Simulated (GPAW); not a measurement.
The system is TlBr.

```
Tl Br
1.0
     3.98000    0.00000    0.00000
     0.00000    3.98000    0.00000
     0.00000    0.00000    3.98000
Tl Br
1 1
Direct
  0.00000 0.00000 0.00000
  0.50000 0.50000 0.50000
```

```yaml
Program: GPAW 26.7.0
Task: single point
Functional: PBE
Potentials_or_basis: GPAW PAW data sets (gpaw-data 1.2.1)
Cutoff: 600 eV
Basis: pw
k_mesh: 7 × 7 × 7
Occupations: fermi-dirac, width 0.05 eV
Spin: no spin polarisation
```

On this cell: pressure 1.1 GPa; largest force zero by symmetry; band gap on the k mesh 2.26 eV, direct.

The same run follows on a disturbed copy (atoms moved at random, drawn with an rms of 0.05 Å):

```
CELL_PARAMETERS angstrom
3.98000 0.00000 0.00000
0.00000 3.98000 0.00000
0.00000 0.00000 3.98000
ATOMIC_POSITIONS crystal
Tl 0.98422 0.00004 0.01290
Br 0.49228 0.49169 0.49911
```

Question: What changes?

Answer: The energy moves by +0.3 meV/atom; pressure 1.2 GPa; largest force 0.019 eV/Å; band gap on the k mesh 2.26 eV, direct.

Forces in eV/Å, atoms in the order of the input:
```
Tl   0.009 -0.009 -0.015
Br  -0.009  0.009  0.015
```

Caveats: spin-orbit coupling is left out, which as a rule narrows the gap of such compounds by several tenths of an eV; an odd mesh through Γ misses points on the zone boundary, where band edges often lie.

Run times: of two timed runs behind this (PBE single point; inputs of 2 atoms), the shorter needed 14 s of wall time and the longer 1.7 min, on one thread of Arm Neoverse V1. The hosts were shared with other jobs.
